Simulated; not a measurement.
Input file of a DFT run on TlInTe2 with the program:

```yaml
crystal:
  lattice:
    - [-4.2768480372, 4.2768480372, 3.6157341365]
    - [4.2768480372, -4.2768480372, 3.6157341365]
    - [4.2768480372, 4.2768480372, -3.6157341365]
  atoms:
    - { symbol: Tl, position: [0.25, 0.25, 0.0] }
    - { symbol: Tl, position: [0.75, 0.75, 0.0] }
    - { symbol: In, position: [0.75, 0.25, 0.5] }
    - { symbol: In, position: [0.25, 0.75, 0.5] }
    - { symbol: Te, position: [0.6813, 0.1813, 0.8626] }
    - { symbol: Te, position: [0.1813, 0.3187, 0.5] }
    - { symbol: Te, position: [0.3187, 0.8187, 0.1374] }
    - { symbol: Te, position: [0.8187, 0.6813, 0.5] }
basis:
  ecutwfc: 420
  ecutrho_ratio: 4
kpoints:
  mp_grid: { grid: [4, 4, 4] }
hamiltonian:
  xc: pbe
scf:
  occupations: { method: gaussian, width: 0.05 }
output:
  forces: true
  stress: true
  eigenvalues: true
relax:
  f_tol: 0.01
  max_steps: 60
  cell: { stress_tol: 0.04 }
```

Launched as:
```sh
dft run input.yaml --threads 8 --pin off --max-ram 12288MiB --backend cpu --events-out ev --progress --plain --runs-dir out
```

The chain of runs began from a cell as deposited in COD, expanded in volume.

Problem. What will the run give?

Solution. Final volume 34.72 Å³/atom, energy lowered by 5.3 meV/atom, pressure 0.0 GPa, gap on the mesh 0.76 eV (PBE, scalar-relativistic).

The output:

```
Pseudopotentials: kind: paw
Pseudopotential: Tl, paw, valence charge 13, recommended cutoff 420 eV (normal), Tl.paw
Pseudopotential: In, paw, valence charge 13, recommended cutoff 420 eV (normal), In.paw
Pseudopotential: Te, paw, valence charge 16, recommended cutoff 420 eV (normal), Te.paw
Crystal: 8 atoms, lattice volume = 264.548 Å³
Basis set: ecut = 420 eV, 5153 PW (Γ), exchange–correlation on 96×96×96 points (8 copies of the dense FFT grid, shifted against one another)
Bands: 70, of which v1, the nominal top of the filled ones, is band 58 counted from 1 (57 counted from 0)
Symmetry: 16 space group operations
Space group: I4/mcm (ITA 140), of the structure as read, at distance tolerance 6.4e-5 Å
k-points: 13 of 64
Initial density: superposition of atomic densities (neutral atoms: chi_scale 0, normalization atom), corrected by the library's trained network
Initial wavefunctions: pseudopotential atomic-orbital guess
Functional: x = pbe(κ = 0.804, μ = 0.21951), c = pbe(β = 0.06672)
```

```
SCF iter   1: F=—  HF=-62006.732800 eV  |F-HF|=—  |Δ(HF+E_count)|=         —  Δρ=9.41e-4  dr2=2.13e-3
SCF iter   2: F=—  HF=-62006.728288 eV  |F-HF|=—  |Δ(HF+E_count)|=   4.51e-3  Δρ=5.72e-4  dr2=7.10e-4
SCF iter   3: F=—  HF=-62006.728480 eV  |F-HF|=—  |Δ(HF+E_count)|=   1.92e-4  Δρ=2.70e-4  dr2=1.69e-4
SCF iter   4: F=—  HF=-62006.728624 eV  |F-HF|=—  |Δ(HF+E_count)|=   1.43e-4  Δρ=1.05e-4  dr2=2.92e-5
SCF iter   5: F=—  HF=-62006.728757 eV  |F-HF|=—  |Δ(HF+E_count)|=   1.33e-4  Δρ=5.06e-5  dr2=4.68e-6
SCF iter   6: F=—  HF=-62006.728756 eV  |F-HF|=—  |Δ(HF+E_count)|=   6.59e-7  Δρ=8.54e-6  dr2=1.35e-7
SCF iter   7: F=-62006.728756 eV  HF=-62006.728756 eV  |F-HF|=2.85e-9  |Δ(HF+E_count)|=   2.96e-8  Δρ=1.28e-6  dr2=3.57e-9
SCF 1 converged in 7 iterations: F = -62006.728756 eV  dr2 = 3.57e-9
relax step   1: F+E_penalty+E_count = -62006.72875636 eV  Δ(F+E_penalty+E_count) = +0.000e0 eV  max|allowed force component| = 5.170e-2 eV/Å  Δτ_max = 0.0000 Å  P = +1.218 GPa  Ω = 264.548 Å³  (7 SCF iters, dr2 threshold 1.00e-7 eV, accepted)
SCF iter   1: F=—  HF=-62006.767838 eV  |F-HF|=—  |Δ(HF+E_count)|=         —  Δρ=1.04e-3  dr2=5.58e-3
...
SCF 2 converged in 5 iterations: F = -62006.766092 eV  dr2 = 3.10e-7
SCF 3 converged in 5 iterations: F = -62006.768457 eV  dr2 = 3.54e-8
SCF 4 converged in 5 iterations: F = -62006.768612 eV  dr2 = 1.73e-9
...
SCF iter   4: F=—  HF=-62006.771163 eV  |F-HF|=—  |Δ(HF+E_count)|=   1.09e-5  Δρ=7.42e-7  dr2=1.16e-9
SCF iter   5: F=—  HF=-62006.771163 eV  |F-HF|=—  |Δ(HF+E_count)|=   2.94e-9  Δρ=3.33e-7  dr2=1.72e-10
SCF iter   6: F=-62006.771163 eV  HF=-62006.771163 eV  |F-HF|=4.37e-11  |Δ(HF+E_count)|=   3.68e-9  Δρ=5.75e-8  dr2=9.53e-12
SCF 5 converged in 6 iterations: F = -62006.771163 eV  dr2 = 9.53e-12
```

```
SCF converged after 6 iterations
Free energy (F): -62006.771163 eV
E sigma→0 (E₀):  -62006.771163 eV
Fermi energy:    7.677160 eV
--- Per-component energies (eV) ---
  E_band       = -1258.223880
  E_kinetic    = 1867.729491
  E_local      = -10015.271674  (includes V_loc(G=0)·N_el)
  E_nonlocal   = 129.698165
  E_hartree    = 5162.483310
  E_xc         = -1387.441777
  E_vxc        = -896.303572  (∫ρ·V_xc dr)
  E_paw        = -47285.513310  (= ΣΔE_a)
  E_vpaw       = -2669.042358  (= ΣTr[D̂ρ^β])
  E_aug_tail   = -0.000650  (compensation charges beyond the density's cutoff)
  E_ewald      = -10478.454718
  E_smearing   =  0.000000  (= −TS)
--- Forces (eV/Å), atoms counted from 1 ---
  atom   1  Tl     0.00000000     0.00000000     0.00000000
  atom   2  Tl     0.00000000     0.00000000     0.00000000
  atom   3  In     0.00000000     0.00000000     0.00000000
  atom   4  In     0.00000000     0.00000000     0.00000000
  atom   5  Te    -0.00065248    -0.00065248     0.00000000
  atom   6  Te     0.00065248    -0.00065248     0.00000000
  atom   7  Te     0.00065248     0.00065248     0.00000000
  atom   8  Te    -0.00065248     0.00065248     0.00000000
--- Stress (GPa, compression-positive) ---
       -0.006191       0.000000       0.000000
        0.000000      -0.006191       0.000000
        0.000000       0.000000      -0.008533
  P = ⅓ Tr σ = -0.0070 GPa (-0.070 kbar)
--- Relaxed structure (4 steps of the walk, 4 accepted, 1 SCFs on fresh bases) ---
  F+E_penalty+E_count = -62006.77116251 eV   max|allowed force component| = 6.525e-4 eV/Å   (the final SCF, on the basis selected at the relaxed cell)
  cell:  # Å, volume = 277.7682 Å³
    - [-4.35728, 4.35728, 3.65756]
    - [4.35728, -4.35728, 3.65756]
    - [4.35728, 4.35728, -3.65756]
  atoms:
    - { symbol: Tl, position: [0.25, 0.25, 0.00000] }
    - { symbol: Tl, position: [0.75, 0.75, 0.00000] }
    - { symbol: In, position: [0.75000, 0.25000, 0.50000] }
    - { symbol: In, position: [0.25000, 0.75000, 0.50000] }
    - { symbol: Te, position: [0.67845, 0.17845, 0.85690] }
    - { symbol: Te, position: [0.17845, 0.32155, 0.50000] }
    - { symbol: Te, position: [0.32155, 0.82155, 0.14310] }
    - { symbol: Te, position: [0.82155, 0.67845, 0.50000] }
```

Kohn–Sham gaps of semilocal functionals lie under measured ones, often by a third or more. Scalar-relativistic only: spin–orbit splittings of the heavy atoms' levels are missing.

Run time: the PBE cell relaxation behind this (8 atoms in its input) took 27 s of wall time on 8 threads (processor not recorded). The program was a development build.
